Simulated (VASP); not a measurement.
Crystal: CrB2.

```
Cr B
1.0
     2.97000    0.00000    0.00000
    -1.48500    2.57210    0.00000
     0.00000    0.00000    3.07000
Cr B
1 2
Direct
  0.00000 0.00000 0.00000
  0.33333 0.66667 0.50000
  0.66667 0.33333 0.50000
```

- Program: VASP 6.6.1
- Task: relaxation of cell and atoms
- Functional: PBE
- Potentials or basis: VASP PAW PBE potentials, release 64 (Cr_pv, B)
- Cutoff: 600 eV
- k mesh: 16 × 16 × 14
- Occupations: gaussian, width 0.05 eV
- Spin: no spin polarisation

At the start: pressure -8.8 GPa; volume 7.82 Å³/atom.

Problem. How do energy, volume and symmetry change on relaxing?

Solution. Over 8 steps the energy falls by 13.9 meV/atom and the volume is 7.51 Å³/atom (-3.9 %); space group P6/mmm (No. 191, to 0.05 Å).

Step by step:
```tsv
step	energy change (eV)	largest force (eV/Å)	pressure (GPa)	volume (Å³)
1	0.0000	0.0000	-8.80	23.45
2	-0.0148	0.0000	8.73	22.02
3	-0.0273	0.0000	1.19	22.58
4	-0.0375	0.0000	0.76	22.54
5	-0.0417	0.0000	0.39	22.49
6	-0.0417	0.0000	0.40	22.50
7	-0.0417	0.0000	-0.49	22.57
8	-0.0417	0.0000	0.01	22.53
```

Final structure:
```yaml
crystal:
  lattice:
    - [2.97619, 0.00000, 0.00000]
    - [-1.48810, 2.57746, 0.00000]
    - [0.00000, 0.00000, 2.93663]
  atoms:
    - { symbol: Cr, position: [0.00000, 0.00000, 0.00000] }
    - { symbol: B, position: [0.33333, 0.66667, 0.50000] }
    - { symbol: B, position: [0.66667, 0.33333, 0.50000] }
```

Cost: the PBE cell relaxation behind this (3 atoms in its input) took 2.3 min (wall time) on one MPI rank of Intel Xeon 6975P-C (Granite Rapids). Command: `mpirun -np 1 vasp_std > vasp.out`. The host was shared, so the time is rough.
